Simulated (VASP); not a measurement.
# LaScO3 (LaScO3 (Pnma)) (Pnma) in VASP: notebook

Runs on LaScO3 (LaScO3 (Pnma)). Level: LDA. Tasks: single point, relaxation of cell and atoms.

All numbers are computed with VASP 6.6.1; they aren't measurements. Logs are shortened: lines on timing, memory, paths and dates and some standing lists are left out, and cuts for length are marked.

**1. The cell of the first run**

Symmetry: Pnma, No. 62, orthorhombic system. Conventional cell: a = 5.710 Å, b = 7.961 Å, c = 5.595 Å, α = 90.00°, β = 90.00°, γ = 90.00°. Within 3.1 Å of La (site symmetry m) lie 8 O at 2.35 to 2.84 Å. Sc (site symmetry -1) has 6 O at 2.07 to 2.08 Å within 2.7 Å. O (site symmetry m) has 2 Sc at 2.07 Å and 2 La at 2.35 to 2.49 Å within 2.7 Å. Within 2.7 Å of O (site symmetry 1) lie 2 Sc at 2.07 to 2.08 Å and 2 La at 2.38 to 2.65 Å.

**2. Single point, LDA**

Contents of INCAR:

```
SYSTEM = LaScO3
  ALGO = Normal
  EDIFF = 1E-6
  ENCUT = 600
  GGA = CA
  GGA_COMPAT = .FALSE.
  ISIF = 2
  ISMEAR = -1
  LASPH = .TRUE.
  LCHARG = .FALSE.
  LMAXMIX = 6
  LREAL = .FALSE.
  LWAVE = .FALSE.
  NBANDS = 96
  NELM = 200
  PREC = Accurate
  SIGMA = 0.01
```

Contents of KPOINTS:

```
k-points
0
G
  5 4 5
  0 0 0
```

Contents of POSCAR:

```
LaScO3
1.0
    5.7100038939      0.0000000000      0.0000000000
    0.0000000000      7.9612508437      0.0000000000
    0.0000000000      0.0000000000      5.5953452087
La Sc O
4 4 12
Direct
    0.9543029747      0.2500000000      0.0113599222
    0.5456970253      0.7500000000      0.5113599222
    0.4543029747      0.2500000000      0.4886400778
    0.0456970253      0.7500000000      0.9886400778
    0.5000000000      0.0000000000      0.0000000000
    0.0000000000      0.0000000000      0.5000000000
    0.0000000000      0.5000000000      0.5000000000
    0.5000000000      0.5000000000      0.0000000000
    0.5322505034      0.2500000000      0.9015021109
    0.9677494966      0.7500000000      0.4015021109
    0.0322505034      0.2500000000      0.5984978891
    0.4677494966      0.7500000000      0.0984978891
    0.2955532262      0.9474075114      0.7046523912
    0.2044467738      0.0525924886      0.2046523912
    0.7955532262      0.5525924886      0.7953476088
    0.7044467738      0.4474075114      0.2953476088
    0.7044467738      0.0525924886      0.2953476088
    0.7955532262      0.9474075114      0.7953476088
    0.2044467738      0.4474075114      0.2046523912
    0.2955532262      0.5525924886      0.7046523912
```

Potentials or basis: VASP PAW LDA potentials, release 64 (La, Sc_sv, O).

Run with:

```console
cat potpaw_LDA.64/La/POTCAR potpaw_LDA.64/Sc_sv/POTCAR potpaw_LDA.64/O/POTCAR > POTCAR
mpirun -np 1 vasp_std > vasp.out
```

OUTCAR:

```text
SYSTEM = LaScO3
   EDIFF = 1E-6
   ENCUT = 600
   GGA = CA
   ISIF = 2
   ISMEAR = -1
   LASPH = .TRUE.
   LREAL = .FALSE.
   NELM = 200
   PREC = Accurate

 ion  position               nearest neighbor table
   1  0.954  0.250  0.011-  11 2.35  14 2.38  19 2.38   9 2.49  17 2.65  16 2.65   5 3.27   8 3.27
                             7 3.39   6 3.39   6 3.50   7 3.50
   2  0.546  0.750  0.511-  12 2.35  13 2.38  20 2.38  10 2.49  18 2.65  15 2.65   6 3.27   7 3.27
                             5 3.39   8 3.39   5 3.50   8 3.50
   3  0.454  0.250  0.489-   9 2.35  16 2.38  17 2.38  11 2.49  14 2.65  19 2.65   6 3.27   7 3.27
                             5 3.39   8 3.39   5 3.50   8 3.50
   4  0.046  0.750  0.989-  10 2.35  15 2.38  18 2.38  12 2.49  13 2.65  20 2.65   5 3.27   8 3.27
                             7 3.39   6 3.39   6 3.50   7 3.50
   5  0.500  0.000  0.000-  13 2.07  17 2.07   9 2.07  12 2.07  14 2.08  18 2.08   1 3.27   4 3.27
                             3 3.39   2 3.39   2 3.50   3 3.50
   6  0.000  0.000  0.500-  14 2.07  18 2.07  10 2.07  11 2.07  17 2.08  13 2.08   2 3.27   3 3.27
                             1 3.39   4 3.39   1 3.50   4 3.50
   7  0.000  0.500  0.500-  15 2.07  19 2.07  10 2.07  11 2.07  16 2.08  20 2.08   2 3.27   3 3.27
                             1 3.39   4 3.39   1 3.50   4 3.50
   8  0.500  0.500  0.000-  16 2.07  20 2.07   9 2.07  12 2.07  19 2.08  15 2.08   1 3.27   4 3.27
                             3 3.39   2 3.39   2 3.50   3 3.50
   9  0.532  0.250  0.902-   5 2.07   8 2.07   3 2.35   1 2.49
  10  0.968  0.750  0.402-   6 2.07   7 2.07   4 2.35   2 2.49
  11  0.032  0.250  0.598-   6 2.07   7 2.07   1 2.35   3 2.49
  12  0.468  0.750  0.098-   5 2.07   8 2.07   2 2.35   4 2.49
  13  0.296  0.947  0.705-   5 2.07   6 2.08   2 2.38   4 2.65
  14  0.204  0.053  0.205-   6 2.07   5 2.08   1 2.38   3 2.65
  15  0.796  0.553  0.795-   7 2.07   8 2.08   4 2.38   2 2.65
  16  0.704  0.447  0.295-   8 2.07   7 2.08   3 2.38   1 2.65
  17  0.704  0.053  0.295-   5 2.07   6 2.08   3 2.38   1 2.65
  18  0.796  0.947  0.795-   6 2.07   5 2.08   4 2.38   2 2.65
  19  0.204  0.447  0.205-   7 2.07   8 2.08   1 2.38   3 2.65
  20  0.296  0.553  0.705-   8 2.07   7 2.08   2 2.38   4 2.65

  LATTYP: Found a simple orthorhombic cell.
 ALAT       =     5.5953452087
 B/A-ratio  =     1.0204917983
 C/A-ratio  =     1.4228346146

  Lattice vectors:

 A1 = (   0.0000000000,   0.0000000000,   5.5953452087)
 A2 = (   5.7100038939,   0.0000000000,   0.0000000000)
 A3 = (   0.0000000000,   7.9612508437,   0.0000000000)

Analysis of symmetry for initial positions (statically):
=====================================================================
 Subroutine PRICEL returns:
 Original cell was already a primitive cell.

 Routine SETGRP: Setting up the symmetry group for a
 simple orthorhombic supercell.

 Subroutine GETGRP returns: Found  8 space group operations
 (whereof  2 operations were pure point group operations)
 out of a pool of  8 trial point group operations.

The static configuration has the point symmetry S_2 .
 The point group associated with its full space group is D_2h.

Analysis of symmetry for dynamics (positions and initial velocities):
=====================================================================
 Subroutine PRICEL returns:
 Original cell was already a primitive cell.

 Routine SETGRP: Setting up the symmetry group for a
 simple orthorhombic supercell.

 Subroutine GETGRP returns: Found  8 space group operations
 (whereof  2 operations were pure point group operations)
 out of a pool of  8 trial point group operations.

The dynamic configuration has the point symmetry S_2 .
 The point group associated with its full space group is D_2h.

 Subroutine INISYM returns: Found  8 space group operations
 (whereof  2 operations are pure point group operations),
 and found     1 'primitive' translations

----------------------------------------------------------------------------------------

                                     Primitive cell

  volume of cell :     254.3575

  direct lattice vectors                    reciprocal lattice vectors
     5.710003894  0.000000000  0.000000000     0.175131229  0.000000000  0.000000000
     0.000000000  7.961250844  0.000000000     0.000000000  0.125608402  0.000000000
     0.000000000  0.000000000  5.595345209     0.000000000  0.000000000  0.178719983

  length of vectors
     5.710003894  7.961250844  5.595345209     0.175131229  0.125608402  0.178719983

  position of ions in fractional coordinates (direct lattice)
     0.954302975  0.250000000  0.011359922
     0.545697025  0.750000000  0.511359922
[... 53 lines left out ...]
     0.035026246  0.000000000  0.000000000     0.200000000  0.000000000  0.000000000
     0.000000000  0.031402101  0.000000000     0.000000000  0.250000000  0.000000000
     0.000000000  0.000000000  0.035743997     0.000000000  0.000000000  0.200000000

  Length of vectors
     0.035026246  0.031402101  0.035743997

  Shift w.r.t. Gamma in fractional coordinates (k-lattice)
     0.000000000  0.000000000  0.000000000

 Subroutine IBZKPT returns following result:
 ===========================================

 Found     27 irreducible k-points:

 Following reciprocal coordinates:
            Coordinates               Weight
  0.000000  0.000000  0.000000      1.000000
  0.200000  0.000000  0.000000      2.000000
  0.400000  0.000000  0.000000      2.000000
  0.000000  0.250000  0.000000      2.000000
  0.200000  0.250000  0.000000      4.000000
  0.400000  0.250000  0.000000      4.000000
[... 16 lines left out ...]
  0.200000  0.250000  0.400000      8.000000
  0.400000  0.250000  0.400000      8.000000
 [... further k-points ...]
   k-points           NKPTS =     27   k-points in BZ     NKDIM =     27   number of bands    NBANDS=     96
   number of dos      NEDOS =    301   number of ions     NIONS =     20
   total plane-waves  NPLWV = 147456
   dimension x,y,z NGX =    48 NGY =   64 NGZ =   48
   dimension x,y,z NGXF=    96 NGYF=  128 NGZF=   96
   ions per type =               4   4  12
   NGX,Y,Z   is equivalent  to a cutoff of  13.98, 13.36, 14.26 a.u.
   NGXF,Y,Z  is equivalent  to a cutoff of  27.95, 26.73, 28.52 a.u.
 SYSTEM =  LaScO3
   PREC   = accura    normal or accurate (medium, high low for compatibility)
   ISTART =      0    job   : 0-new  1-cont  2-samecut
   ICHARG =      2    charge: 1-file 2-atom 10-const
   ISPIN  =      1    spin polarized calculation?
   LNONCOLLINEAR =      F non collinear calculations
   LSORBIT =      F    spin-orbit coupling
   LASPH  =      T    aspherical Exc in radial PAW
   ENCUT  =  600.0 eV  44.10 Ry    6.64 a.u.  11.40 15.90 11.18*2*pi/ulx,y,z
   NELM   =    200;   NELMIN=  2; NELMDL= -5     # of ELM steps
   EDIFF  = 0.1E-05   stopping-criterion for ELM
   LREAL  =      F    real-space projection
   EDIFFG = 0.1E-04   stopping-criterion for IOM
   NSW    =      0    number of steps for IOM
   IBRION =     -1    ionic relax: 0-MD 1-quasi-New 2-CG
   NFREE  =      0    steps in history (QN), initial steepest desc. (CG)
   ISIF   =      2    stress and relaxation
   ISYM   =      2    0-nonsym 1-usesym 2-fastsym
   POTIM  = 0.5000    time-step for ionic-motion
   TEBEG  =    0.0;   TEEND  =   0.0 temperature during run
   PSTRESS=    0.0 pullay stress
   NELECT =     160.0000    total number of electrons
   NUPDOWN=      -1.0000    fix difference up-down
   EMIN   =  10.00;   EMAX   =-10.00  energy-range for DOS
   EFERMI =   0.00;   METHOD = LEGACY
   ISMEAR =    -1;   SIGMA  =   0.01  broadening in eV -4-tet -1-fermi 0-gaus
   EFERMI_NEDOS =   21; number of points for ismear=-14 and -15
   IALGO  =     38    algorithm
   IMIX   =      4    mixing-type and parameters
     AMIX     =   0.40;   BMIX     =  1.00
     AMIX_MAG =   1.60;   BMIX_MAG =  1.00
  volume/ion in A,a.u.               =      12.72        85.82
  Fermi-wavevector in a.u.,A,eV,Ry     =   1.402706  2.650730 26.770604  1.967584
  Thomas-Fermi vector in A             =   2.525441
   LORBIT       =      0    0 simple, 1 ext, 2 COOP (PROOUT), +10 PAW based schemes
   GGA     = CA    functional components
   LHFCALC =     F    Hartree Fock is set to
   AEXX    =    0.0000 exact exchange contribution
   IVDW    =     0    specifies the selected vdW correction
   LEPSILON=     F    determine dielectric tensor
   LRPA    =     F    only Hartree local field effects (RPA)
 non-spin polarized calculation
  energy-cutoff  :      600.00
  volume of cell :      254.36
 maximum number of plane-waves:      8512
 NGX is ok and might be reduce to    48
   NGX = 23   NGY = 31   NGZ = 23

 number of electron     159.9999990 magnetization

 Free energy of the ion-electron system (eV)
  ---------------------------------------------------
  ext. energy  EPLUGINS =         0.00000000
  ---------------------------------------------------
  free energy    TOTEN  =      -191.08594349 eV

  energy without entropy =     -191.08594349  energy(sigma->0) =     -191.08594349

 E-fermi :   5.5844     XC(G=0): -11.7933

 val. band max:        5.2375686610   @ k =   0.0000   0.0000   0.0000
 cond. band min:       9.1113417955   @ k =   0.0000   0.0000   0.0000
 fundamental gap:      3.8737731346
 Fermi energy:         5.5843868648

 k-point     1 :       0.0000    0.0000    0.0000
  band No.  band energies     occupation
      1     -40.6945      2.00000
      2     -40.6905      2.00000
      3     -40.6870      2.00000
      4     -40.6832      2.00000
      5     -24.2891      2.00000
      6     -24.2519      2.00000
[... 2269 lines left out ...]
     91      10.3175      0.00000
     92      10.3416      0.00000

 [... further k-points ...]

 [bands above 92 left out]

------------------------ aborting loop because EDIFF is reached ----------------------------------------

  FORCE on cell =-STRESS in cart. coord.  units (eV):
  Direction    XX          YY          ZZ          XY          YZ          ZX
  --------------------------------------------------------------------------------------
  -------------------------------------------------------------------------------------
  Total        0.9358149      0.9452271      0.9961924      0.0000000      0.0000000     -0.0000000
  in kB        5.8946215      5.9539084      6.2749345      0.0000000      0.0000000     -0.0000000
  external PRESSURE =       6.0411548 kB  Pullay stress =       0.0000000 kB

 VOLUME and BASIS-vectors are now :
 -----------------------------------------------------------------------------
  energy-cutoff  :      600.00
  volume of cell :      254.36
      direct lattice vectors                 reciprocal lattice vectors
     5.710003894  0.000000000  0.000000000     0.175131229  0.000000000  0.000000000
     0.000000000  7.961250844  0.000000000     0.000000000  0.125608402  0.000000000
     0.000000000  0.000000000  5.595345209     0.000000000  0.000000000  0.178719983

 POSITION                                       TOTAL-FORCE (eV/Angst)
 -----------------------------------------------------------------------------------
      5.44907      1.99031      0.06356         0.005740      0.000000     -0.004417
      3.11593      5.97094      2.86124        -0.005740      0.000000     -0.004417
      2.59407      1.99031      2.73411         0.005740      0.000000      0.004417
      0.26093      5.97094      5.53178        -0.005740     -0.000000      0.004417
      2.85500      0.00000      0.00000         0.000000      0.000000     -0.000000
      0.00000      0.00000      2.79767         0.000000      0.000000     -0.000000
[... 12 lines left out ...]
      1.16739      3.56192      1.14510        -0.015937     -0.030546     -0.024654
      1.68761      4.39933      3.94277         0.015937      0.030546     -0.024654
 -----------------------------------------------------------------------------------
    total drift:                               -0.000000      0.000000      0.000000

  FREE ENERGIE OF THE ION-ELECTRON SYSTEM (eV)
  ---------------------------------------------------
  free  energy   TOTEN  =      -191.0859434938 eV

  energy  without entropy=     -191.0859434938  energy(sigma->0) =     -191.08594349
```

It took 16 min on 1 thread of Intel Xeon 6975P-C (Granite Rapids), shared host; peak memory 0.73 GiB.

What came out:

```yaml
Free_energy: -191.0859 eV
Pressure: 0.6 GPa
Largest_force: 0.044 eV/Å
Band_gap_on_the_k_mesh: 3.87 eV, direct
```

Forces on the atoms (eV/Å):
```
La   0.006  0.000 -0.004
La  -0.006  0.000 -0.004
La   0.006  0.000  0.004
La  -0.006  0.000  0.004
Sc   0.000  0.000  0.000
Sc   0.000  0.000  0.000
Sc   0.000  0.000  0.000
Sc   0.000  0.000  0.000
O    0.012  0.000 -0.043
O   -0.012  0.000 -0.043
O    0.012  0.000  0.043
O   -0.012  0.000  0.043
O    0.016 -0.031 -0.025
O   -0.016  0.031 -0.025
O    0.016  0.031  0.025
O   -0.016 -0.031  0.025
O   -0.016  0.031  0.025
O    0.016 -0.031  0.025
O   -0.016 -0.031 -0.025
O    0.016  0.031 -0.025
```

Caveat: spin-orbit coupling is left out, which moves the levels of the heavy elements. A k mesh can miss the band edges.

(Continued in part 2 of 2.)
